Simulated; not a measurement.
**ZnCl₂: computed properties**

Computed with DFT r2SCAN, scalar-relativistic, plane waves, PAW.

Cutoff 500 eV; k points 6×6×2 on the computed 6-atom cell (Γ-centred); Gaussian smearing, width 0.02 eV; no spin polarisation.

The structure is relaxed at this level of theory with its symmetry kept. Whether it is the stable form of this composition wasn't checked.

```
CELL_PARAMETERS angstrom
3.68437 0.00000 0.00000
0.00000 3.68437 0.00000
0.00000 0.00000 11.03729
ATOMIC_POSITIONS crystal
Zn 0.00000 0.00000 0.00000
Zn 0.50000 0.50000 0.50000
Cl 0.00000 0.50000 0.12184
Cl 0.00000 0.50000 0.62184
Cl 0.50000 0.00000 0.37816
Cl 0.50000 0.00000 0.87816
```

| Property | Result |
| --- | --- |
| Space group | P4_2/nmc (No. 137) |
| Volume per atom | 24.97 Å³ |
| Formation energy from the elements' standard states (uncorrected) | -1.381 eV/atom |
| Generalised Kohn–Sham band gap | 4.51 eV, direct at Γ |
| Löwdin character of the top 1 eV of the valence band | Cl 3p 93 % |
| Löwdin character of the lowest 1 eV of the conduction band | Zn 4s 64 %, Cl 3p 20 %, Cl 3s 11 %, unprojected 5 % |
| Electron masses at the edge by Cartesian direction of the standard setting (m_e; degenerate bands sorted by energy; no spin-orbit coupling) | x: 0.38; y: 0.38; z: 0.46 |
| Hole masses at the edge by Cartesian direction of the standard setting (m_e; degenerate bands sorted by energy; no spin-orbit coupling) | x: 20, 0.50; y: 20, 0.50; z: 3.0, 3.0 |
| Bader charges (e) | Zn (2 in the cell) 1.18, Cl (4 in the cell) -0.59 |

Each cell of ZnCl2 holds layers, and where no dispersion correction was added their binding is poorly described.

Cost: 8 runs of about 10 core-minutes in all, on Arm Neoverse V1 (shared hosts).